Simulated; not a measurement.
TiAu:

```xyz
2
Lattice="2.9865 0.0000 0.0000 -1.4932 2.5864 0.0000 0.0000 0.0000 4.5540" Properties=species:S:1:pos:R:3 pbc="T T T"
Au    0.0000    1.7242    2.2770
Ti    0.0000    0.0000    0.0000
```

Measurements of this composition are mostly on another form, of space group No. 51.

| Quantity | Value |
| --- | --- |
| Program | unnamed code |
| Task | relaxation of cell and atoms |
| Functional | RPBE |
| Potentials or basis | built-in PAW |
| Cutoff | 420 eV (not typed: the program's choice for these potentials) |
| k mesh | 10 × 10 × 6 |
| Occupations | fermi-dirac, width 0.05 eV |
| Spin | no spin polarisation |

At the start: volume 17.59 Å³/atom.

Q: Where does the relaxation end?

A: It ends after 7 steps and the volume is 18.09 Å³/atom (+2.8 %); space group P-6m2 (No. 187, to 0.05 Å).

The path:
```
step  energy change (eV)  largest force (eV/Å)  volume (Å³)
   1              0.0000                0.0000        35.18
   2             -0.0053                0.0000        35.89
   3             -0.0059                0.0000        35.99
   4             -0.0065                0.0000        36.49
   5             -0.0075                0.0000        36.19
   6             -0.0076                0.0000        36.17
   7             -0.0078                0.0000        36.17
```

Final structure:
```yaml
crystal:
  lattice:
    - [3.05349, 0.00000, 0.00000]
    - [-1.52675, 2.64440, 0.00000]
    - [0.00000, 0.00000, 4.47956]
  atoms:
    - { symbol: Au, position: [0.33333, 0.66667, 0.50000] }
    - { symbol: Ti, position: [0.00000, 0.00000, 0.00000] }
```

Caveat: the plane-wave basis is chosen anew once the cell has moved, so the energies of steps on either side of that aren't comparable; the PAW data sets come from PBE, with cores solved anew for the run's functional, which leaves a small shift of forces and pressure.

The RPBE cell relaxation behind this (2 atoms in its input) took 19 s (wall time) on 2 threads of Arm Neoverse V1, with a peak memory of 0.36 GiB. The command was `dft run input.yaml --threads 2 --pin off --max-ram 5632MiB --backend cpu --events-out ev --progress --plain --runs-dir out`. The host was shared, so the time is rough. The program was a development build.
